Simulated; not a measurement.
Input and command of a calculation (plane waves; scalar-relativistic PAW potentials unless the input names others):

```yaml
crystal:
  lattice:
    - [3.7442378883, 5.3887e-06, 0.0]
    - [-5.1236e-06, 3.8206509064, 0.0]
    - [0.0, 0.0, 30.6344298628]
  atoms:
    - { symbol: Sn, position: [0.9998505514, 0.9998505514, 0.4614165619] }
    - { symbol: O, position: [0.9998515524, 0.4998510996, 0.5000006571] }
    - { symbol: O, position: [0.4998510996, 0.9998515524, 0.5000006571] }
    - { symbol: Sn, position: [0.4998494504, 0.4998494504, 0.5385847822] }
  periodic: [true, true, false]
basis:
  ecutwfc: 420
kpoints:
  Mp_grid: { grid: [6, 6, 1] }
hamiltonian:
  xc: pbe
  dispersion: d3bj
scf:
  occupations: { method: gaussian, width: 0.02 }
  max_iter: 60
output:
  forces: true
  eigenvalues: true
  stress: true
relax:
  adjacent_minimum: "off"
  f_tol: 0.01
  max_steps: 40
```

```bash
dft run input.yaml --threads 2 --pin off --max-ram 5120MiB --backend cpu --events-out ev --progress --plain --runs-dir out
```

**Question.** Will this input run?

**Answer.** The program refuses it, because of a misspelt key (the key kpoints.mp_grid typed as Mp_grid). With the key spelt rightly it is accepted.

Abridged log:
```
Error: YAML parse error: error: line 15 column 3: unknown field `Mp_grid`, expected one of mp_grid, list, band_path, initial_grid, further_shifts
  --> <input>:15:3
   |
13 |   ecutwfc: 420
14 | kpoints:
15 |   Mp_grid: { grid: [6, 6, 1] }
   |   ^ unknown field `Mp_grid`, expected one of mp_grid, list, band_path, initial_grid, further_shifts
16 | hamiltonian:
17 |   xc: pbe
   |
```